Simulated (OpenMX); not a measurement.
# VO2 (C2/m) in OpenMX: a series of runs, part 2 of 2

OpenMX 3.8.5. The steps go on from the part before.

### 3 Single point, LDA, collinear spin, ferromagnetic start, 12.34 Å³/atom

VO2.dat reads:

```
System.CurrrentDirectory             ./
System.Name                          VO2
DATA.PATH                            ./DFT_DATA13
level.of.stdout                      1
level.of.fileout                     0
Species.Number                       2
<Definition.of.Atomic.Species
  V   V6.0-s3p2d2            V_CA13
  O   O6.0-s2p2d1            O_CA13
Definition.of.Atomic.Species>

Atoms.Number                         3
Atoms.SpeciesAndCoordinates.Unit     FRAC
<Atoms.SpeciesAndCoordinates
    1  V     0.0000000000    0.0000000000    0.0000000000   7.500  5.500
    2  O     0.2616710000    0.2616710000    0.7989200000   3.000  3.000
    3  O     0.7383290000    0.7383290000    0.2010800000   3.000  3.000
Atoms.SpeciesAndCoordinates>

Atoms.UnitVectors.Unit               Ang
<Atoms.UnitVectors
     2.5120750000   -1.5335970000    0.0000000000
     2.5120750000    1.5335970000    0.0000000000
    -1.5529080000    0.0000000000    4.8032290000
Atoms.UnitVectors>

scf.XcType                           LSDA-CA
scf.SpinPolarization                 on
scf.ElectronicTemperature            580.226
scf.energycutoff                     400.0
scf.maxIter                          160
scf.EigenvalueSolver                 band
scf.Kgrid                            11 11 7
scf.Mixing.Type                      rmm-diisk
scf.Init.Mixing.Weight               0.01
scf.Min.Mixing.Weight                0.001
scf.Max.Mixing.Weight                0.2
scf.Mixing.History                   40
scf.Mixing.StartPulay                15
scf.criterion                        1.0e-8
MD.Type                              nomd
```

Potentials or basis: OpenMX 2013 LDA set, V6.0-s3p2d2, O6.0-s2p2d1, fixed grid of 32 × 32 × 56 points.

Launch:

```sh
$ openmx VO2.dat -nt 1 > VO2.std
```

VO2.out:

```text
Required cutoff energy (Ryd) for 3D-grids = 400.0000
      Used cutoff energy (Ryd) for 3D-grids = 424.6666, 424.6666, 375.6743
  Num. of grids of a-, b-, and c-axes = 32, 32, 56

  Num.Grid1.    32
  Num.Grid2.    32
  Num.Grid3.    56

  Cell_Volume =    249.748936428154 (Bohr^3)
  GridVol     =      0.004355275817 (Bohr^3)
  Cell vectors (bohr) of the grid cell (gtv)
    gtv_a =  0.148347919149, -0.090564940841,  0.000000000000
    gtv_b =  0.148347919149,  0.090564940841,  0.000000000000
    gtv_c = -0.052403046526,  0.000000000000,  0.162085476257
    |gtv_a| =  0.173807691502
    |gtv_b| =  0.173807691502
    |gtv_c| =  0.170346062176

***********************************************************

***********************************************************
                  SCF history at MD= 1
***********************************************************

   SCF=   1  NormRD=  1.000000000000  Uele= -23.760323838198
   SCF=   2  NormRD=  6.787918626221  Uele= -23.777332531976
   SCF=   3  NormRD=  6.769302389097  Uele= -23.778222385266
   SCF=   4  NormRD=  3.121128272499  Uele= -23.981341282718
   SCF=   5  NormRD=  2.078102110274  Uele= -24.063313186502
   SCF=   6  NormRD=  1.739123784714  Uele= -24.015732115433
   SCF=   7  NormRD=  1.459343062702  Uele= -23.984997412908
   SCF=   8  NormRD=  1.228660024755  Uele= -23.961067347041
   SCF=   9  NormRD=  1.037775201870  Uele= -23.942972541834
   SCF=  10  NormRD=  0.879455640179  Uele= -23.929140321395
[... 11 lines left out ...]
   SCF=  22  NormRD=  0.000341524895  Uele= -23.883353858510
   SCF=  23  NormRD=  0.000094857099  Uele= -23.883426876087
   SCF=  24  NormRD=  0.000040149973  Uele= -23.883422974132
   SCF=  25  NormRD=  0.000011833286  Uele= -23.883429646855
   SCF=  26  NormRD=  0.000003559389  Uele= -23.883429582264
   SCF=  27  NormRD=  0.000000890907  Uele= -23.883429847459
   SCF=  28  NormRD=  0.000000663306  Uele= -23.883429883369
   SCF=  29  NormRD=  0.000000157767  Uele= -23.883429928216
   SCF=  30  NormRD=  0.000000040512  Uele= -23.883429915297
   SCF=  31  NormRD=  0.000000012855  Uele= -23.883429916265

***********************************************************
        Total energy (Hartree) at MD = 1
***********************************************************

  Uele.        -23.883429916265

  Ukin.         53.857013163428
  UH0.       -1139.137932275189
  UH1.           0.039673415568
  Una.         -62.543319488801
  Unl.           5.429916199054
  Uxc0.         -8.896182140789
  Uxc1.         -8.244660183849
  Ucore.      1054.573781759806
  Uhub.          0.000000000000
  Ucs.           0.000000000000
  Uzs.           0.000000000000
  Uzo.           0.000000000000
  Uef.           0.000000000000
  UvdW           0.000000000000
  Utot.       -104.921709550772

  Note:
[... 19 lines left out ...]
  (see also PRB 72, 045121(2005) for the energy contributions)

  Chemical potential (Hartree)      -0.237117000317

***********************************************************
           Eigenvalues (Hartree) of SCF KS-eq.
***********************************************************

   Chemical Potential (Hatree) =  -0.23711700031722
   Number of States            =  24.99999999999998
   Eigenvalues
              Up-spin           Down-spin

   kloop=0
   k1=  -0.45454 k2=  -0.45455 k3=  -0.42857

    1   -2.64562796389411  -2.60628380227424
    2   -1.70677606196677  -1.67636379300484
    3   -1.69329459248868  -1.65424316351155
    4   -1.68821841197612  -1.64389548152672
    5   -0.90295961164868  -0.90351987948461
    6   -0.88407001086430  -0.88459743517827
[... 12 lines left out ...]
   19    0.22317851559948   0.22970139805333
   20    0.26728041148618   0.27665444728294
   [... 25 higher levels ...]

   kloop=1
   k1=  -0.45454 k2=  -0.45455 k3=  -0.28571

    1   -2.64563498218383  -2.60629097852426
    2   -1.70677514901918  -1.67636276454726
    3   -1.69329442269307  -1.65424441343899
    4   -1.68825323227517  -1.64392390785921
    5   -0.90258756236847  -0.90315168074225
    6   -0.88433090018480  -0.88485670049197
[... 12 lines left out ...]
   19    0.23799820524590   0.24351476734164
   20    0.27543976126677   0.28521474563302
   [... 25 higher levels ...]

   [... 421 further k-points ...]

   kloop=423
   k1=   0.00000 k2=  -0.00000 k3=   0.00000

    1   -2.64730928533172  -2.60807603013675
    2   -1.69531581309906  -1.66422511635219
    3   -1.69017055094340  -1.65090933916204
    4   -1.68929001775367  -1.64515454319905
    5   -0.94668669734223  -0.94657404130001
    6   -0.87141980405485  -0.87236601264057
[... 12 lines left out ...]
   19    0.13360542560532   0.14283982864043
   20    0.28580010356070   0.29044004068877
   [... 25 higher levels ...]

***********************************************************
                   Mulliken populations
***********************************************************

  Total spin moment (muB)   0.999711831

                    Up spin      Down spin     Sum           Diff
      1    V      6.666605469  5.565294930  12.231900400   1.101310539
      2    O      3.166625223  3.217424577   6.384049800  -0.050799354
      3    O      3.166625223  3.217424577   6.384049800  -0.050799354

 Sum of MulP: up   =    12.99986 down          =    12.00014
              total=    25.00000 ideal(neutral)=    25.00000

  Decomposed Mulliken populations

    1    V          Up spin      Down spin     Sum           Diff
            multiple
  s           0    1.002005534  1.001578786   2.003584319   0.000426748
   sum over m      1.002005534  1.001578786   2.003584319   0.000426748
  s           1    0.145480379  0.131191037   0.276671416   0.014289342
   sum over m      0.145480379  0.131191037   0.276671416   0.014289342
  s           2    0.021916849  0.019675603   0.041592451   0.002241246
   sum over m      0.021916849  0.019675603   0.041592451   0.002241246
   sum over m+mul  1.169402762  1.152445425   2.321848187   0.016957336
  px          0    0.989983557  0.991076906   1.981060464  -0.001093349
  py          0    0.992503711  0.993753215   1.986256926  -0.001249503
  pz          0    0.995889347  0.996499778   1.992389124  -0.000610431
   sum over m      2.978376615  2.981329899   5.959706514  -0.002953284
  px          1    0.105549189  0.100904154   0.206453343   0.004645035
  py          1    0.106643640  0.101582648   0.208226288   0.005060992
  pz          1    0.095192024  0.089182671   0.184374695   0.006009353
   sum over m      0.307384852  0.291669473   0.599054325   0.015715379
   sum over m+mul  3.285761468  3.272999372   6.558760840   0.012762096
  d3z^2-r^2   0    0.529938868  0.157380789   0.687319657   0.372558079
  dx^2-y^2    0    0.437454741  0.241198642   0.678653383   0.196256099
  dxy         0    0.326066607  0.236347035   0.562413642   0.089719572
  dxz         0    0.443484976  0.247685289   0.691170265   0.195799687
  dyz         0    0.403166018  0.236544483   0.639710501   0.166621535
   sum over m      2.140111209  1.119156238   3.259267447   1.020954971
  d3z^2-r^2   1    0.005867422 -0.005561601   0.000305821   0.011429024
  dx^2-y^2    1    0.017651567  0.005818219   0.023469786   0.011833348
  dxy         1    0.005685424  0.002164452   0.007849876   0.003520972
  dxz         1    0.024117179  0.011055065   0.035172243   0.013062114
  dyz         1    0.018008439  0.007217760   0.025226198   0.010790679
   sum over m      0.071330030  0.020693895   0.092023925   0.050636136
   sum over m+mul  2.211441240  1.139850133   3.351291373   1.071591107
[... 25 lines left out ...]
    3    O          Up spin      Down spin     Sum           Diff
            multiple
  s           0    0.903139061  0.905105976   1.808245037  -0.001966915
   sum over m      0.903139061  0.905105976   1.808245037  -0.001966915
  s           1   -0.001552154 -0.001088862  -0.002641017  -0.000463292
   sum over m     -0.001552154 -0.001088862  -0.002641017  -0.000463292
   sum over m+mul  0.901586906  0.904017114   1.805604020  -0.002430207
  px          0    0.751243521  0.767415590   1.518659111  -0.016172069
  py          0    0.735460977  0.755439410   1.490900387  -0.019978433
  pz          0    0.758434952  0.773291766   1.531726718  -0.014856813
   sum over m      2.245139450  2.296146766   4.541286215  -0.051007316
  px          1    0.002017713  0.002414262   0.004431975  -0.000396548
  py          1    0.002049736  0.001943941   0.003993677   0.000105796
  pz          1    0.005364061  0.005023042   0.010387103   0.000341018
   sum over m      0.009431510  0.009381245   0.018812755   0.000050266
   sum over m+mul  2.254570960  2.305528010   4.560098971  -0.050957050
  d3z^2-r^2   0    0.002013694  0.001848080   0.003861774   0.000165615
  dx^2-y^2    0    0.001449147  0.000629423   0.002078570   0.000819724
  dxy         0    0.001108270  0.000387529   0.001495799   0.000720740
  dxz         0    0.002853690  0.002414577   0.005268267   0.000439113
  dyz         0    0.003042556  0.002599845   0.005642401   0.000442711
   sum over m      0.010467357  0.007879453   0.018346810   0.002587904
   sum over m+mul  0.010467357  0.007879453   0.018346810   0.002587904

***********************************************************
       xyz-coordinates (Ang) and forces (Hartree/Bohr)
***********************************************************

<coordinates.forces
  3
    1     V     0.00000   0.00000   0.00000   0.000000000512 -0.000000000000 -0.000000000059
    2     O     0.07403  -0.00000   3.83740   0.006723131770 -0.000000103770  0.012702718493
    3     O     3.39722   0.00000   0.96583  -0.006723132282  0.000000103770 -0.012702718435
coordinates.forces>

***********************************************************
       Fractional coordinates of the final structure
***********************************************************

     1      V     0.00000000000000   0.00000000000000   0.00000000000000
     2      O     0.26167100000000   0.26167100000000   0.79892000000000
     3      O     0.73832900000000   0.73832900000000   0.20108000000000
```

Results:

```yaml
Free_energy: -2855.0863 eV
Largest_force: 0.739 eV/Å
Band_gap_on_the_k_mesh: none (metal or under the smearing width)
Net_moment: 1.00 μB per cell
Site_moments: V +1.10; O -0.05 μB
Mulliken_charges: V +0.77; O -0.38 e
```

Caveat: Mulliken charges move with the basis; the basis of atomic orbitals isn't converged, which shifts pressures, moduli and gaps; semilocal functionals often make such compounds metallic where correlation or magnetic order opens a gap, which also shifts bond lengths.

### 4 Single point, LDA, collinear spin, ferromagnetic start, 12.09 Å³/atom (volume scaled by 0.98)

Edit VO2.dat of step 3 so:

```diff
@@ -21,5 +21,5 @@
 <Atoms.UnitVectors
-     2.5120750000   -1.5335970000    0.0000000000
-     2.5120750000    1.5335970000    0.0000000000
-    -1.5529080000    0.0000000000    4.8032290000
+     2.4952149282   -1.5233040926    0.0000000000
+     2.4952149282    1.5233040926    0.0000000000
+    -1.5424854846    0.0000000000    4.7709915924
 Atoms.UnitVectors>
@@ -29,3 +29,2 @@
 scf.ElectronicTemperature            580.226
-scf.energycutoff                     400.0
 scf.maxIter                          160
@@ -41 +40,3 @@
 MD.Type                              nomd
+scf.Ngrid                            32 32 56
+scf.energycutoff                     400.0
```

Launch:

```sh
$ openmx VO2.dat -nt 1 > VO2.std
```

The run converged. Its results:

* Free energy: -2855.1572 eV
* Largest force: 0.573 eV/Å
* Band gap on the k mesh: none (metal or under the smearing width)
* Net moment: 1.00 μB per cell
* Site moments: V +1.09; O -0.05 μB
* Mulliken charges: V +0.77; O -0.38 e

Caveat: Mulliken charges move with the basis; the basis of atomic orbitals isn't converged, which shifts pressures, moduli and gaps; semilocal functionals often make such compounds metallic where correlation or magnetic order opens a gap, which also shifts bond lengths.

### 5 Single point, LDA, collinear spin, ferromagnetic start, 12.58 Å³/atom (volume scaled by 1.02)

Edit VO2.dat of step 4 so:

```diff
@@ -21,5 +21,5 @@
 <Atoms.UnitVectors
-     2.4952149282   -1.5233040926    0.0000000000
-     2.4952149282    1.5233040926    0.0000000000
-    -1.5424854846    0.0000000000    4.7709915924
+     2.5287117431   -1.5437535675    0.0000000000
+     2.5287117431    1.5437535675    0.0000000000
+    -1.5631924587    0.0000000000    4.8350393906
 Atoms.UnitVectors>
```

Launch:

```sh
$ openmx VO2.dat -nt 1 > VO2.std
```

The run converged. Its results:

```yaml
Free_energy: -2855.0022 eV
Largest_force: 0.947 eV/Å
Band_gap_on_the_k_mesh: none (metal or under the smearing width)
Net_moment: 1.00 μB per cell
Site_moments: V +1.11; O -0.06 μB
Mulliken_charges: V +0.77; O -0.39 e
```

Caveat: Mulliken charges move with the basis; the basis of atomic orbitals isn't converged, which shifts pressures, moduli and gaps; semilocal functionals often make such compounds metallic where correlation or magnetic order opens a gap, which also shifts bond lengths.

### 6 Single point, LDA, collinear spin, ferromagnetic start, 11.84 Å³/atom (volume scaled by 0.96)

Edit VO2.dat of step 5 so:

```diff
@@ -21,5 +21,5 @@
 <Atoms.UnitVectors
-     2.5287117431   -1.5437535675    0.0000000000
-     2.5287117431    1.5437535675    0.0000000000
-    -1.5631924587    0.0000000000    4.8350393906
+     2.4781238786   -1.5128701754    0.0000000000
+     2.4781238786    1.5128701754    0.0000000000
+    -1.5319201840    0.0000000000    4.7383125422
 Atoms.UnitVectors>
```

Potentials or basis: OpenMX 2013 LDA set, V6.0-s3p2d2, O6.0-s2p2d1, fixed grid of 32 × 32 × 56 points.

Launch:

```sh
$ openmx VO2.dat -nt 1 > VO2.std
```

Results (log left out):

| Item | Value |
| --- | --- |
| Free energy | -2855.2133 eV |
| Largest force | 0.521 eV/Å |
| Band gap on the k mesh | none (metal or under the smearing width) |
| Net moment | 1.00 μB per cell |
| Site moments | V +1.08; O -0.04 μB |
| Mulliken charges | V +0.76; O -0.38 e |

Caveat: Mulliken charges move with the basis; the basis of atomic orbitals isn't converged, which shifts pressures, moduli and gaps; semilocal functionals often make such compounds metallic where correlation or magnetic order opens a gap, which also shifts bond lengths.

### 7 Single point, LDA, collinear spin, ferromagnetic start, 12.83 Å³/atom (volume scaled by 1.04)

Edit VO2.dat of step 6 so:

```diff
@@ -21,5 +21,5 @@
 <Atoms.UnitVectors
-     2.4781238786   -1.5128701754    0.0000000000
-     2.4781238786    1.5128701754    0.0000000000
-    -1.5319201840    0.0000000000    4.7383125422
+     2.5451324094   -1.5537782222    0.0000000000
+     2.5451324094    1.5537782222    0.0000000000
+    -1.5733433435    0.0000000000    4.8664366301
 Atoms.UnitVectors>
```

Launch:

```sh
$ openmx VO2.dat -nt 1 > VO2.std
```

It converged, with:

| Quantity | Value |
| --- | --- |
| Free energy | -2854.9064 eV |
| Largest force | 1.155 eV/Å |
| Band gap on the k mesh | none (metal or under the smearing width) |
| Net moment | 1.00 μB per cell |
| Site moments | V +1.12; O -0.06 μB |
| Mulliken charges | V +0.77; O -0.39 e |

Caveat: Mulliken charges move with the basis; the basis of atomic orbitals isn't converged, which shifts pressures, moduli and gaps; semilocal functionals often make such compounds metallic where correlation or magnetic order opens a gap, which also shifts bond lengths; forces of over 1 eV/Å show positions far from the minimum, so gaps and moduli don't describe the material at rest.

### 8 Single point, LDA, collinear spin, ferromagnetic start, 11.60 Å³/atom (volume scaled by 0.94)

Edit VO2.dat of step 7 so:

```diff
@@ -21,5 +21,5 @@
 <Atoms.UnitVectors
-     2.5451324094   -1.5537782222    0.0000000000
-     2.5451324094    1.5537782222    0.0000000000
-    -1.5733433435    0.0000000000    4.8664366301
+     2.4607937741   -1.5022903176    0.0000000000
+     2.4607937741    1.5022903176    0.0000000000
+    -1.5212071049    0.0000000000    4.7051764054
 Atoms.UnitVectors>
```

Launch:

```sh
$ openmx VO2.dat -nt 1 > VO2.std
```

Results (log left out):

```
Free energy            : -2855.2526 eV
Largest force          : 0.649 eV/Å
Band gap on the k mesh : none (metal or under the smearing width)
Net moment             : 1.00 μB per cell
Site moments           : V +1.07; O -0.04 μB
Mulliken charges       : V +0.76; O -0.38 e
```

Caveat: Mulliken charges move with the basis; the basis of atomic orbitals isn't converged, which shifts pressures, moduli and gaps; semilocal functionals often make such compounds metallic where correlation or magnetic order opens a gap, which also shifts bond lengths.

### 9 Single point, LDA, collinear spin, ferromagnetic start, 13.08 Å³/atom (volume scaled by 1.06)

Edit VO2.dat of step 8 so:

```diff
@@ -21,5 +21,5 @@
 <Atoms.UnitVectors
-     2.4607937741   -1.5022903176    0.0000000000
-     2.4607937741    1.5022903176    0.0000000000
-    -1.5212071049    0.0000000000    4.7051764054
+     2.5613438809   -1.5636751656    0.0000000000
+     2.5613438809    1.5636751656    0.0000000000
+    -1.5833649088    0.0000000000    4.8974338774
 Atoms.UnitVectors>
```

Potentials or basis: OpenMX 2013 LDA set, V6.0-s3p2d2, O6.0-s2p2d1, fixed grid of 32 × 32 × 56 points.

Launch:

```sh
$ openmx VO2.dat -nt 1 > VO2.std
```

Results (log left out):

* Free energy: -2854.8002 eV
* Largest force: 1.355 eV/Å
* Band gap on the k mesh: none (metal or under the smearing width)
* Net moment: 1.00 μB per cell
* Site moments: V +1.13; O -0.07 μB
* Mulliken charges: V +0.78; O -0.39 e

Caveat: Mulliken charges move with the basis; the basis of atomic orbitals isn't converged, which shifts pressures, moduli and gaps; semilocal functionals often make such compounds metallic where correlation or magnetic order opens a gap, which also shifts bond lengths; forces of over 1 eV/Å show positions far from the minimum, so gaps and moduli don't describe the material at rest.

### 10 Equation of state, LDA, collinear spin, ferromagnetic start

Potentials or basis: OpenMX 2013 LDA set, V6.0-s3p2d2, O6.0-s2p2d1, fixed grid of 32 × 32 × 56 points.

This step only gathers the single runs of the series.

What came out:

```
Equilibrium volume                        : 11.23 Å³/atom (rough: see the caveat)
Bulk modulus at fixed shape and positions : 221 GPa (rough)
```

Energy against volume, from the lowest point:
```tsv
volume (Å³/atom)	energy (meV/atom)
11.596	0.00
11.843	13.10
12.090	31.78
12.336	55.43
12.583	83.46
12.830	115.40
13.077	150.80
```

Caveat: the minimum lies near or beyond the end of the volumes run; volumes in these bases differ from converged ones by about 1 %, for some elements by several; the cell was scaled at fixed shape and fractional positions, which overstates the stiffness of a crystal with free parameters, most of all of layers and chains; the basis of atomic orbitals isn't converged, which shifts pressures, moduli and gaps.
